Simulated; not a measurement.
## TiFe

The computed numbers are results of PBE, scalar-relativistic (collinear spin) in a plane-wave PAW code at 420 eV, Γ-centred 12×12×12 mesh, 0.05 eV Gaussian smearing; PAW files: the program's generated set soft_2.

```
Ti Fe
1.0
     2.95433    0.00000    0.00000
     0.00000    2.95433    0.00000
     0.00000    0.00000    2.95433
Ti Fe
1 1
Direct
  0.50000 0.50000 0.50000
  0.00000 0.00000 0.00000
```

The chain of runs began from a cell as deposited in COD, expanded in volume.

Magnetic state: non-magnetic, site spin moments none.

The cell is relaxed to zero pressure at this level.

The cell has space group Pm-3m (read at 0.01 Å). In it the stress is 0.01, 0.01, 0.01, 0.00, 0.00, 0.00 GPa and the largest force component 0.000 eV/Å. Each change below starts from this cell, without further relaxation. Stress is in GPa, positive in compression, in the order xx, yy, zz, yz, xz, xy; energies are counted from the cell above and are free energies with the smearing's entropy, which match forces and stress in a metal.

Problem. What happens when atom 1 (Ti) is moved by 0.08 Å along y?

Solution. The energy changes by 17.8 meV per cell, and the force on it along the shift is -0.445 eV/Å (−F/u = 5.56 eV/Å²). Stress: 0.42, 0.24, 0.42, 0.00, 0.00, 0.00.
```tsv
atom	Fx (eV/Å)	Fy	Fz
Ti1	0.000	-0.445	0.000
Fe2	0.000	0.445	0.000
```
In a harmonic crystal the energy would rise by −½F·u = ½ × 5.56 × 0.08² eV = 17.8 meV, which matches.

Problem. What happens when atom 2 (Fe) is moved by 0.02 Å along z?

Solution. The energy changes by 1.1 meV per cell, and the force on it along the shift is -0.111 eV/Å (−F/u = 5.54 eV/Å²). Stress: 0.03, 0.03, 0.02, 0.00, 0.00, 0.00.
```
atom  Fx (eV/Å)     Fy      Fz
 Ti1      0.000  0.000   0.111
 Fe2      0.000  0.000  -0.111
```
In a harmonic crystal the energy would rise by −½F·u = ½ × 5.54 × 0.02² eV = 1.1 meV, which matches.

Problem. What stress follows from an engineering strain of 2 % in zz, atoms carried along?

Solution. -1.74, -1.74, -7.47, 0.00, 0.00, 0.00 GPa; the energy changes by 12.3 meV per cell.
The change of the stress over the strain gives a clamped-atom stiffness of about 374 GPa for this component, a secant value that lies under the elastic constant in tension and over it in compression, by several per cent for each per cent of strain.
In a harmonic crystal the energy would rise by V(½Cε² − σ₀ε), with σ₀ the stress of the unstrained cell, = 12.0 meV, which matches.

Problem. What stress follows from an engineering strain of -2 % in yy, atoms carried along?

Solution. 1.93, 8.47, 1.93, 0.00, 0.00, 0.00 GPa; the energy changes by 13.4 meV per cell.
The change of the stress over the strain gives a clamped-atom stiffness of about 423 GPa for this component, a secant value that lies under the elastic constant in tension and over it in compression, by several per cent for each per cent of strain.
In a harmonic crystal the energy would rise by V(½Cε² − σ₀ε), with σ₀ the stress of the unstrained cell, = 13.6 meV, which matches.

Problem. All atoms and the cell are disturbed at random:
```
CELL_PARAMETERS angstrom
2.99224 -0.00988 0.03018
-0.00988 2.95666 -0.00098
0.03018 -0.00098 2.95201
ATOMIC_POSITIONS crystal
Ti 0.46836 0.50859 0.47490
Fe 0.03164 0.99141 0.02510
```
Give the energy change, the stress and the forces.

Solution. 162.0 meV per cell; stress -1.38, 2.32, 2.25, -0.17, -0.80, 0.25 GPa. Spin moments: Fe 0.11 μB.
```
atom  Fx (eV/Å)      Fy      Fz
 Ti1      0.923  -0.250   0.717
 Fe2     -0.923   0.250  -0.717
```

Problem. All atoms and the cell are disturbed at random:
```xyz
2
Lattice="3.0019 -0.0003 -0.0054 -0.0003 2.9590 -0.0033 -0.0054 -0.0033 2.9479" Properties=species:S:1:pos:R:3 pbc="T T T"
Ti    1.4921    1.4927    1.4827
Fe    0.0060   -0.0150   -0.0132
```
Give the energy change, the stress and the forces.

Solution. 12.7 meV per cell; stress -5.94, -1.76, -0.60, 0.16, 0.27, 0.01 GPa.
| atom | Fx (eV/Å) | Fy | Fz |
| --- | --- | --- | --- |
| Ti1 | 0.061 | -0.157 | -0.138 |
| Fe2 | -0.061 | 0.157 | 0.138 |

Timing: 7 timed runs behind this (inputs of 2 atoms) needed 4.8 to 71 s of wall time each (median 6.2 s), on 4 threads of Arm Neoverse V2. Launch command: `dft run input.yaml --threads 4 --pin off --max-ram 7168MiB --backend cpu --events-out ev --progress --plain --runs-dir out`. The hosts were shared with other jobs. The program was a development build.
